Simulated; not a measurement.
# CrCuSe2 under changes of volume

One of the cells (18.890 Å³/atom); the others are scaled copies at fixed shape and fractional positions:

```
Se Cu Cr
1.0
     1.83800    1.06117    6.45667
    -1.83800    1.06117    6.45667
     0.00000   -2.12234    6.45667
Se Cu Cr
2 1 1
Direct
  0.26100 0.26100 0.26100
  0.73900 0.73900 0.73900
  0.85600 0.85600 0.85600
  0.00000 0.00000 0.00000
```

```yaml
Program: an electronic-structure code
Functional: r2SCAN
Potentials_or_basis: built-in PAW
Cutoff: "500 eV (not typed: the program's choice for these potentials)"
k_mesh: 9 × 9 × 9
Occupations: fermi-dirac, width 0.05 eV
Spin: collinear spin, ferromagnetic start
Starting_moments: "[0.0, 0.0, 0.6, 3.0] μB"
```

| volume (Å³/atom) | energy over the lowest point (meV/atom) | pressure (GPa) | gap on the mesh (eV) | largest force (eV/Å) |
| --- | --- | --- | --- | --- |
| 17.757 | 28.22 | 7.4 | 0.27 | 0.996 |
| 18.134 | 13.72 | 5.0 | 0.27 | 0.970 |
| 18.512 | 4.55 | 2.8 | 0.27 | 0.953 |
| 18.890 | ? | ? | ? | ? |
| 19.268 | 0.00 | -0.8 | 0.25 | 0.920 |
| 19.646 | 3.67 | -2.3 | 0.25 | 0.904 |
| 20.023 | 10.74 | -3.7 | 0.24 | 0.888 |

Problem. What does the run at 18.890 Å³/atom give?

Solution. Energy over the lowest point 0.14 meV/atom; pressure 0.9 GPa; gap on the mesh 0.26 eV; largest force 0.936 eV/Å.

Worked out: A Birch-Murnaghan fit of order 3 (a polynomial in V^(-2/3)) to the other rows has its minimum at 19.09 Å³/atom with B0 = V·E''(V) = 86 GPa and B' = 4.7 at fixed shape and positions, which overstates the stiffness. It gives 0.14 meV/atom at 18.890 Å³/atom, against the run's 0.14, and -dE/dV = 0.9 GPa, against 0.9. A straight line through the other rows of the gap, of slope -0.267 eV per unit of ln V, gives 0.26 eV, against the run's 0.26.

Energies are extrapolated to zero smearing.

Caveats: the magnetic or orbital state may not be the lowest; odd divisions of the mesh miss points on the zone boundary, where band edges often lie, so the gap on the mesh can be too wide; only a ferromagnetic start was run, and an antiferromagnetic order may lie lower in energy; the PAW data sets come from PBE, with cores solved anew for the run's functional, which leaves a small shift of forces and pressure.

A mesh can miss the band edges. Spin-orbit coupling on Se is left out.

Timing: 7 timed runs behind this (r2SCAN single point; inputs of 4 atoms) needed 1.7 to 2.9 min of wall time each (median 2.2 min), on 2 threads of AMD EPYC 7R43 (Zen 3). Launch command: `dft run input.yaml --threads 2 --pin off --max-ram 5632MiB --backend cpu --events-out ev --progress --plain --runs-dir out`. The hosts were shared with other jobs. The program was a development build.
